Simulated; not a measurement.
**LaSF with scf.occupations, scf.max_iter changed**

Computed with a plane-wave PAW code (scalar-relativistic, PAW set soft_2): PBE+U (S 7 eV), no spin polarisation, 420 eV cutoff, k-mesh 6×6×4. These are the settings of the reference run.

Cell:

```yaml
crystal:
  lattice:
    - [4.12223, 0.00000, 0.00000]
    - [0.00000, 4.12223, 0.00000]
    - [0.00000, 0.00000, 7.01058]
  atoms:
    - { symbol: La, position: [0.50000, 0.00000, 0.22763] }
    - { symbol: La, position: [0.00000, 0.50000, 0.77237] }
    - { symbol: S, position: [0.50000, 0.00000, 0.65661] }
    - { symbol: S, position: [0.00000, 0.50000, 0.34339] }
    - { symbol: F, position: [0.00000, 0.00000, 0.00000] }
    - { symbol: F, position: [0.50000, 0.50000, 0.00000] }
```

The reference run of this cell is solved again as a single point with these keys changed:

| key | reference run | changed run |
| --- | --- | --- |
| scf.occupations | {method: gaussian, width: 0.02} | {method: fixed} |
| scf.max_iter | not typed | 50 |

Q: Does this change matter?

A: 

| quantity | reference run | changed run |
| --- | --- | --- |
| energy, changed less reference (meV an atom) | 0 | 0.0 |
| pressure (GPa) | 0.0 | 0.0 |
| largest force (eV/Å) | 0.00 | 0.00 |
| gap on the mesh (eV) | 2.92 | 2.92 |

The results hardly move, so the changed setting does no harm here. It took 12 iterations.

Caveats: a single point, atoms not relaxed again; semilocal functionals make gaps too small and can close them.

Run times: of two timed runs behind this (inputs of 6 atoms), the shorter took 2.2 s of wall time and the longer 11 s, on 8 threads of Arm Neoverse V2. Among them: PBE+U cell relaxation, 11 s. Launch command: `dft run input.yaml --threads 8 --pin off --max-ram 14336MiB --backend cpu --events-out ev --progress --plain --runs-dir out`. The hosts were shared with other jobs. The program was a development build.
